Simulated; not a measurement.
Crystal: BiRh.

```
Bi Rh
1.0
     4.09400    0.00000    0.00000
    -2.04700    3.54551    0.00000
     0.00000    0.00000    5.66300
Bi Rh
2 2
Direct
  0.66667 0.33333 0.75000
  0.33333 0.66667 0.25000
  0.00000 0.00000 0.50000
  0.00000 0.00000 0.00000
```

Base run:

```yaml
Program: an electronic-structure code
Functional: r2SCAN
Potentials_or_basis: all-electron LAPW, scalar-relativistic
Cutoff: 250 eV (chosen from the basis error)
Basis_error_allowed: 0.002 eV/atom
k_mesh: 8 × 8 × 5
Occupations: fermi-dirac, width 0.05 eV
Spin: no spin polarisation
```

Its results: pressure 3.0 GPa.

Q: The run is repeated on the same cell with these changes: functional from r2SCAN to LDA. What comes out?

A: Pressure -2.7 GPa.

Run times: of two timed runs behind this, the shorter needed 62 s of wall time and the longer 81 s, on 2 threads of Intel Xeon at 2.5 GHz (Skylake/Cascade Lake). Shared hosts; development build.
